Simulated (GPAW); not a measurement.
Runs of GPAW 26.7.0 on Cu3Pd. It takes space group P4/mmm (No. 123, tetragonal). Conventional cell: a = 3.697 Å, b = 3.697 Å, c = 3.659 Å, α = 90.00°, β = 90.00°, γ = 90.00°. Pd (site symmetry 4/mmm) is surrounded by 12 Cu at 2.60 to 2.61 Å. Cu (site symmetry 4/mmm) has 8 Cu at 2.60 Å and 4 Pd at 2.61 Å as nearest neighbours. Around Cu (site symmetry mmm) lie 4 Pd at 2.60 Å and 8 Cu at 2.60 to 2.61 Å. 

```tsv
task	level	potentials or basis	cell	k mesh	optimizer	fmax	max steps	convergence	band path	gap on the mesh (eV)	pressure (GPa)	V0 of scaled cells (Å³/atom)	relaxed volume (Å³/atom)	B0 (GPa)
equation of state	PBEsol	PAW data sets generated in the run's folder for this functional, pw	as given	7 × 7 × 7	-	-	-	-	-	-	-	12.33	-	173
equation of state	LDA	the program's PAW data sets (release 1.2.1) made for this functional, pw	as given	6 × 6 × 6	-	-	-	-	-	-	-	11.84	-	196
relaxation of cell and atoms	PBEsol+D3(BJ)	PAW data sets generated in the run's folder for this functional, pw	relaxed	5 × 5 × 5	BFGS	0.02 eV/Å	60	density=1e-05 forces=0.0001	-	none	-0.1	-	11.83	-
band structure	LDA	the program's PAW data sets (release 1.2.1) made for this functional, pw	as given	6 × 6 × 6	-	-	-	-	GXMGZRAZ,XR,MA	-	-9.4	-	-	-
band structure	PBEsol	PAW data sets generated in the run's folder for this functional, pw	as given	6 × 6 × 6	-	-	-	-	GXMGZRAZ,XR,MA	-	(a)	-	-	-
single point	PBEsol	PAW data sets generated in the run's folder for this functional, pw	as given	7 × 7 × 7	-	-	-	-	-	none	(c)	-	-	-
relaxation of cell and atoms	PBEsol+D3	PAW data sets generated in the run's folder for this functional, pw	relaxed	5 × 5 × 5	BFGS	0.02 eV/Å	60	density=1e-05 forces=0.0001	-	none	-0.1	-	11.89	-
relaxation of cell and atoms	PBEsol+D4	PAW data sets generated in the run's folder for this functional, pw	relaxed	5 × 5 × 5	BFGS	0.02 eV/Å	60	density=1e-05 forces=0.0001	-	none	0.0	-	(d)	-
relaxation of cell and atoms	PBEsol+D3(BJ)+ATM	PAW data sets generated in the run's folder for this functional, pw	relaxed	5 × 5 × 5	BFGS	0.02 eV/Å	60	density=1e-05 forces=0.0001	-	none	0.0	-	11.98	-
relaxation of cell and atoms	PBEsol	PAW data sets generated in the run's folder for this functional, pw	relaxed	5 × 5 × 5	BFGS	0.02 eV/Å	60	density=1e-05 forces=0.0001	-	none	0.1	-	(b)	-
```

Alike in all rows: no spin polarisation; cutoff (eV) 600; smearing fermi-dirac 0.05 eV.

Question: Estimate the missing entries.

Answer: (a) -2.8; (b) 12.32; (c) -2.5; (d) 12.07.

Caveats: with these Cu and Au data sets, volumes or pressures lay over 1.5 % or 2 GPa off other programs in two to four cells of ten; the real-space grid changes only in steps as the cell moves (some runs); pairwise dispersion overbinds metals, which lowers pressure and volume (some runs); the cell was scaled at fixed shape and fractional positions, which overstates the stiffness of a crystal with free parameters, most of all of layers and chains (some runs).

A k mesh can miss the band edges, and the runs leave out spin-orbit coupling on Pd.

A gap of «none» marks a metal or a gap under the smearing width.

Not every run made on this cell is shown here.

Timing: 10 timed runs behind this (inputs of 4 atoms) needed 84 s to 8.7 min of wall time each (median 2.4 min), on one thread of various Arm Neoverse and Intel Xeon processors. For example: PBEsol single point, 84 s; PBEsol+D3(BJ) cell relaxation, 2.3 min; PBEsol+D3 cell relaxation, 2.4 min; LDA band structure, 2.8 min; PBEsol band structure, 3 min; PBEsol equation of state, 8.7 min. Each time covers all that its run computed. The hosts were shared with other jobs.
